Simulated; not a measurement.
**TmAu: equation of state with PBE**

TmAu:

```
CELL_PARAMETERS angstrom
3.51600 0.00000 0.00000
0.00000 3.51600 0.00000
0.00000 0.00000 3.51600
ATOMIC_POSITIONS crystal
Au 0.00000 0.00000 0.00000
Tm 0.50000 0.50000 0.50000
```

```json
{"Program": "unnamed code", "Task": "equation of state", "Functional": "PBE", "Potentials or basis": "built-in PAW", "Cutoff": "420 eV", "Density cutoff": "1680 eV", "k mesh": "8 × 8 × 8", "Occupations": "fermi-dirac, width 0.05 eV", "Spin": "collinear spin, ferromagnetic start", "Starting moments": "[0.0, 2.0] μB"}
```

| Quantity | Value |
| --- | --- |
| Equilibrium volume | 23.55 Å³/atom (rough: see the caveat) |
| Bulk modulus | 66 GPa (rough) |

Energy against volume, from the lowest point:
```csv
volume (Å³/atom),energy (meV/atom)
20.429,110.20
20.864,77.61
21.298,51.56
21.733,31.36
22.168,16.38
22.602,6.09
23.037,0.00
```

All runs of the series together: 3.1 min on 2 threads of Intel(R) Xeon(R) Processor @ 2.70GHz, with other jobs on the host.

Caveat: the minimum lies near or beyond the end of the volumes run; without U or exact exchange the f levels are misplaced, which can close gaps and shift moments and volumes. The run has no spin-orbit coupling, so splittings on Au, Tm are missing.
